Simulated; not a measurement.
## FeBiO$_{3}$: which magnetic state is lowest?

Computed with DFT PBE+U, scalar-relativistic, plane waves, PAW.

```
CELL_PARAMETERS angstrom
2.78471 1.60775 2.29756
-2.78471 1.60775 2.29756
0.00000 -3.21551 2.29756
ATOMIC_POSITIONS crystal
Fe 0.50000 0.50000 0.50000
Bi 0.00000 0.00000 0.00000
O 0.00000 0.50000 0.50000
O 0.50000 0.00000 0.50000
O 0.50000 0.50000 0.00000
```

```
plane-wave cutoff                                : 420 eV
Γ-centred k-mesh                                 : 12×12×12
occupation rule                                  : Gaussian smearing, 0.05 eV
U_eff on Löwdin-orthogonalised atomic d orbitals : Fe 6 eV
list of starting moments (μB, in atom order)     : 4 0 0 0 0
check for lower electronic states after the SCF  : on
```

All runs keep this geometry, which isn't relaxed for the lowest state (largest force there 0.000 eV/Å, pressure -0.3 GPa) and needn't be a stable compound; relaxing each order can shift differences of a few meV. A propagation vector, in units of the reciprocal vectors, doubles the cell, which takes an equally dense mesh. Site moments are spin moments in atom-centred spheres that scale with the neighbour distance. The states are those that the runs reached from these starts; a lower one can exist.

**Question.** Starts tried: ferromagnetic; antiferromagnetic, doubled cell, propagation vector (1/2, 1/2, 1/2). Which state comes out lowest, and what are the moments?

**Answer.** The lowest state is antiferromagnetic, reached from the start “antiferromagnetic, doubled cell, propagation vector (1/2, 1/2, 1/2)”, with site moments (μB) Fe +3.89, Fe -3.89.

```csv
start,ends,energy above lowest (meV/atom),site moments (μB),gap on mesh (eV),P (GPa)
ferromagnetic,ferromagnetic,62.1,"Fe +4.01, O +0.17 (×3)",metal,1.1
"antiferromagnetic, doubled cell, propagation vector (1/2, 1/2, 1/2)",antiferromagnetic,0.00,"Fe +3.89, Fe -3.89",0.80,-0.3
```

Symmetry holds off the tilts and polar distortions that many cubic perovskites undergo.

Of two timed runs behind this (PBE+U single point; inputs of 5 to 10 atoms), the shorter took 36 s of wall time and the longer 51 s, on one thread of Intel Xeon 6975P-C (Granite Rapids). Launch command: `dft run input.yaml --threads 1 --pin off --max-ram 2560MiB --backend cpu --events-out ev --progress --plain --runs-dir out`. The hosts were shared, so the times are rough. The program was a development build.
